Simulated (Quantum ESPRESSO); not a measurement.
Runs of Quantum ESPRESSO 7.5 on ZrO. Symmetry: Fm-3m, No. 225, cubic system. Conventional cell: a = 4.620 Å, b = 4.620 Å, c = 4.620 Å, α = 90.00°, β = 90.00°, γ = 90.00°. Zr (site symmetry m-3m) is surrounded by 6 O at 2.31 Å. O (site symmetry m-3m) is surrounded by 6 Zr at 2.31 Å. 

| task | level | potentials or basis | spin | cell | cutoff (eV) | mixing beta | most ionic steps | forc conv thr | etot conv thr | ion dynamics | gap on the mesh (eV) | pressure (GPa) |
| --- | --- | --- | --- | --- | --- | --- | --- | --- | --- | --- | --- | --- |
| relaxation of cell and atoms | PW86PBE | PseudoDojo 0.4 SR PBEsol stringent | off | relaxed to 0.3 kbar | 1252 | 0.5 | 40 | 0.0004 Ry/bohr | 1e-05 Ry | bfgs | none | 0.0 |
| single point | revPBE | PseudoDojo 0.5 SR PBE standard | collinear, ferromagnetic start | volume scaled by 1.25 | 1143 | 0.3 | - | - | - | - | none | -25.2 |
| single point | PBE | SSSP 1.3 efficiency PBE | off | atoms moved at random, drawn with an rms of 0.05 Å | 748 | 0.5 | - | - | - | - | none | -2.2 |
| single point | PBE | SSSP 1.3 efficiency PBE | off | as given | 748 | 0.5 | - | - | - | - | none | (a) |

Alike in all rows: k mesh 10 × 10 × 10; smearing fermi-dirac 0.05 eV.

**Question.** Estimate the missing entries.

**Answer.** (a) -3.3.

Caveats: the potentials were made for another functional, which shifts forces and pressure (some runs).

A k mesh can miss the band edges, and the runs leave out spin-orbit coupling on Zr.

A gap of «none» marks a metal or a gap under the smearing width.

Wall-clock times with 2 atoms in the input: revPBE single point, 50 s on one thread of Intel Xeon 6975P-C (Granite Rapids); PW86PBE cell relaxation, 54 s on one thread of Intel Xeon 6975P-C (Granite Rapids); PBE single point (2 runs), 14 to 96 s each on one thread of Intel Xeon Platinum 8488C (Sapphire Rapids). The times give a sense of scale, and aren't a controlled comparison. The hosts were shared with other jobs, which can slow a run.
